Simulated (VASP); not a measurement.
Input of a VASP 6.6.1 run:

Contents of POSCAR:

```
TaC
1.0
    0.0000000000      2.2230000000      2.2230000000
    2.2230000000      0.0000000000      2.2230000000
    2.2230000000      2.2230000000      0.0000000000
Ta C
1 1
Direct
    0.0000000000      0.0000000000      0.0000000000
    0.5000000000      0.5000000000      0.5000000000
```

INCAR.step1

```
SYSTEM = TaC
PREC = Accurate
ENCUT = 600
EDIFF = 1E-8
ISMEAR = 0
SIGMA = 0.02
LREAL = .False.
LASPH = .True.
NELM = 100
ALGO = Normal
ISIF = 3
LWAVE = .False.
LCHARG = .False.
GGA = CA
IBRION = 2
NSW = 40
EDIFFG = -0.002
```

Contents of INCAR.step2:

```
SYSTEM = TaC
PREC = Accurate
ENCUT = 600
EDIFF = 1E-8
ISMEAR = 0
SIGMA = 0.02
LREAL = .False.
LASPH = .True.
NELM = 100
ALGO = Normal
ISIF = 3
LWAVE = .False.
LCHARG = .False.
GGA = CA
IBRION = 6
NFREE = 2
POTIM = 0.015
NSW = 1
```

File KPOINTS:

```
regular mesh
0
Gamma
  7 7 7
  0 0 0
```

Potentials or basis: VASP PAW LDA potentials, release 64 (Ta_pv, C).

Launch:

```console
$ cat potpaw_LDA.64/Ta_pv/POTCAR potpaw_LDA.64/C/POTCAR > POTCAR
$ cp INCAR.step1 INCAR
$ mpirun -np 1 vasp_std > vasp.out
$ cp CONTCAR POSCAR
$ cp INCAR.step2 INCAR
$ mpirun -np 1 vasp_std > vasp.out
```

(1) Predict the elastic constants C11, C12, C44.

(2) Predict the Voigt bulk modulus.

(3) Predict the highest phonon frequency at Γ, LO-TO splitting left out.

## Answers

(1) 806, 137, 138 GPa.

(2) 360 GPa.

(3) 571 cm⁻¹.

Time and hardware: the LDA elastic-constant run behind this (2 atoms in its input) took 6.3 min of wall time on one MPI rank of AMD EPYC 7R43 (Zen 3). The host was shared with other jobs, which can slow a run.
